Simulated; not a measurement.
# Mg2Ge under changes of volume

One of the cells (21.621 Å³/atom); the others are scaled copies at fixed shape and fractional positions:

```
Ge Mg
1.0
     0.00000    3.18900    3.18900
     3.18900    0.00000    3.18900
     3.18900    3.18900    0.00000
Ge Mg
1 2
Direct
  0.00000 0.00000 0.00000
  0.75000 0.75000 0.75000
  0.25000 0.25000 0.25000
```

- Program: an electronic-structure code
- Functional: LDA
- Potentials or basis: all-electron LAPW, scalar-relativistic
- Cutoff: 178 eV (chosen from the basis error)
- Basis error allowed: 0.002 eV/atom
- k mesh: 7 × 7 × 7
- Occupations: fermi-dirac, width 0.05 eV
- Spin: no spin polarisation

```csv
volume (Å³/atom),energy over the lowest point (meV/atom),pressure (GPa),gap on the mesh (eV)
20.324,1.20,1.1,0.22
20.756,0.00,-0.2,0.24
21.188,?,?,?
21.621,6.72,-2.2,0.27
22.053,13.98,-3.1,0.29
22.486,23.55,-3.9,0.30
22.918,35.18,-4.7,0.32
```

**Question.** What does the run at 21.188 Å³/atom give?

**Answer.** Energy over the lowest point 1.95 meV/atom; pressure -1.3 GPa; gap on the mesh 0.26 eV.

Worked out: A Birch-Murnaghan fit of order 3 (a polynomial in V^(-2/3)) to the other rows has its minimum at 20.70 Å³/atom with B0 = V·E''(V) = 56 GPa and B' = 4.0. It gives 1.95 meV/atom at 21.188 Å³/atom, against the run's 1.95, and -dE/dV = -1.3 GPa, against -1.3. A straight line through the other rows of the gap, of slope 0.812 eV per unit of ln V, gives 0.25 eV, against the run's 0.26.

Energies are extrapolated to zero smearing.

Caveats: an odd mesh through Γ misses points on the zone boundary, where band edges often lie. Spin-orbit coupling on Ge is left out.

Run times: 7 timed runs behind this (LDA single point; inputs of 3 atoms) took 1.3 to 2.1 s of wall time each (median 1.8 s), on 2 threads of Intel Xeon 6975P-C (Granite Rapids). Launch command: `dft run input.yaml --threads 2 --pin off --max-ram 6144MiB --backend cpu --events-out ev --progress --plain --runs-dir out`. The hosts were shared, and the program was a development build.
